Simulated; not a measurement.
## Ta3N5: a ladder of calculations

Cell of run 1: a Materials Project structure (computed, not necessarily an observed phase).

Space group Cmcm (No. 63); a = 3.8811, b = 10.2770, c = 10.3094 Å.

| site | Wyckoff | site symmetry | x | y | z |
| --- | --- | --- | --- | --- | --- |
| Ta1 | 4c | m2m | 0.5000 | 0.3030 | 0.7500 |
| Ta2 | 8f | m.. | 0.5000 | 0.6333 | 0.9399 |
| N7 | 8f | m.. | 0.5000 | 0.4529 | 0.8812 |
| N8 | 8f | m.. | 0.5000 | 0.8081 | 0.0741 |
| N11 | 4c | m2m | 0.5000 | 0.2632 | 0.2500 |

One atom of each set is listed; the run and its k-mesh use a cell of 16 atoms with edges of 5.49, 5.49, 10.31 Å.

All runs are DFT with the program (plane waves and PAW, scalar-relativistic unless spin–orbit coupling is named, Γ-centred meshes, Fermi–Dirac smearing where given) in this cell.

Run 1: PBE, atoms as given; 420 eV, 8×8×3 k-points, smearing 0.02 eV.
Run 2: r2SCAN, atoms as given; 500 eV, 8×8×3 k-points, smearing 0.02 eV.
Run 3: PBE, gradients read without the response of the cores, atoms as given; 420 eV, 8×8×3 k-points, smearing 0.02 eV.

Q: What does each run give, and what moves the gradients most?

A: 

```json
{"run": "1", "Ta1 V_zz (η)": "-9.51 (0.05)", "Ta2 V_zz (η)": "11.12 (0.55)", "N11 V_zz (η)": "0.82 (0.05)"}
{"run": "2", "Ta1 V_zz (η)": "-9.99 (0.11)", "Ta2 V_zz (η)": "11.28 (0.57)", "N11 V_zz (η)": "0.71 (0.04)"}
{"run": "3", "Ta1 V_zz (η)": "-9.30 (0.11)", "Ta2 V_zz (η)": "10.20 (0.59)", "N11 V_zz (η)": "0.83 (0.13)"}
```

V_zz in 10²¹ V/m²; 3 of the 5 sets of like atoms are followed. Against run 1, the gradient tensors on these sites move by at most 0.67 in run 2 (Ta2), 1.01 in run 3 (Ta2). Taken one at a time, the response of the cores moves the tensors on these sites by up to 1.01 (largest principal value of the change, on Ta2), the functional (r2SCAN with its higher cutoff) by 0.67 (Ta2).

Without spin–orbit coupling the gradients at and beside Ta can be off by some per cent, at some sites by more. With these PAW files V_zz is typically within 2 to 3 % of all-electron values, but misses above 10 % occur on Ta.

Timing: 3 timed runs behind this (inputs of 16 atoms) needed 2 to 3.8 min of wall time each, on one thread of Arm Neoverse N1. Launch command: `dft run input.yaml --threads 1 --pin off --max-ram 2560MiB --backend cpu --events-out ev --progress --plain --runs-dir out`. The hosts were shared, and the program was a development build.
